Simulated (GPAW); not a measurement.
Input of a GPAW 26.7.0 run:

Contents of run.py:

```python
from ase import Atoms
from ase.calculators.mixing import SumCalculator
from ase.filters import FrechetCellFilter
from ase.io import write
from ase.optimize import BFGS
from dftd3.ase import DFTD3
from gpaw import GPAW, PW, setup_paths

setup_paths.insert(0, '.')

atoms = Atoms(['Pb', 'Te'],
              cell=[[0.0, 3.231, 3.231],
                    [3.231, 0.0, 3.231],
                    [3.231, 3.231, 0.0]],
              scaled_positions=[[0.0, 0.0, 0.0],
                                [0.5, 0.5, 0.5]],
              pbc=True)

calc = GPAW(mode=PW(600),
            xc='PBEsol',
            kpts={'size': (7, 7, 7), 'gamma': True},
            occupations={'name': 'fermi-dirac', 'width': 0.05},
            nbands=19,
            convergence={'density': 1e-05, 'forces': 0.0001},
            maxiter=150,
            txt='gpaw.txt')
atoms.calc = SumCalculator([calc, DFTD3(damping='d3bj', params_tweaks=dict(method='pbesol', atm=True))])
opt = BFGS(FrechetCellFilter(atoms), trajectory='relax.traj', logfile='-')
done = opt.run(fmax=0.02, steps=60)
calc.write('gs.gpw')
write('result.traj', atoms)
print('Converged:', done)
print('Cell:', atoms.cell.cellpar().round(4))
print('Volume:', round(atoms.get_volume(), 4))
print(atoms.get_scaled_positions().round(5))
```

Potentials or basis: PAW data sets generated in the run's folder for this functional, pw.

Launch:

```bash
$ gpaw-setup -f PBEsol Pb Te
$ OMP_NUM_THREADS=1 python run.py
```

(1) What does it give for the relaxed cell?

(2) Estimate the relaxed volume.

## Answers

(1) a = 4.485 Å, b = 4.485 Å, c = 4.485 Å, α = 60.00°, β = 60.00°, γ = 60.00°.

(2) 31.90 Å³/atom.

Caveat: the real-space grid changes only in steps as the cell moves.

Timing: the GPAW run behind this (2 atoms in its input) took 79 s (wall time) on one thread of Arm Neoverse V1. The host was shared, so the time is rough.
